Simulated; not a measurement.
# TaP: computed properties

The calculation used DFT PBE, scalar-relativistic, plane waves, PAW.

Settings: cutoff 420 eV, Γ-centred mesh 16×16×16 on the computed 4-atom cell, Gaussian smearing of 0.10 eV; no spin polarisation.

The structure is relaxed at this level of theory with its symmetry kept. Whether it is the stable form of this composition wasn't checked.

```
Ta P
1.0
    -1.75201    1.75201    5.21108
     1.75201   -1.75201    5.21108
     1.75201    1.75201   -5.21108
Ta P
2 2
Direct
  0.00000 0.00000 0.00000
  0.75000 0.25000 0.50000
  0.50000 0.50000 0.00000
  0.25000 0.75000 0.50000
```

| Item | Value |
| --- | --- |
| Space group | I4_1/amd (No. 141) |
| Volume per atom | 107.9 bohr³ |
| Formation energy from the elements' standard states (uncorrected) | -0.284 eV/atom |
| Kohn–Sham band gap | none (metal) |
| Density of states at the Fermi level | 2.18 states/eV per cell |
| Löwdin character within 0.5 eV of the Fermi level | Ta 5d 78 %, P 3p 12 %, unprojected 5 % |
| Bader charges (e) | Ta (2 in the cell) 1.09, P (2 in the cell) -1.09 |

Spin-orbit coupling is left out, which matters for the bands of heavy elements.

Cost: 1 run of about 3.7 core-minutes, on AMD EPYC 7R43 (Zen 3) (shared hosts).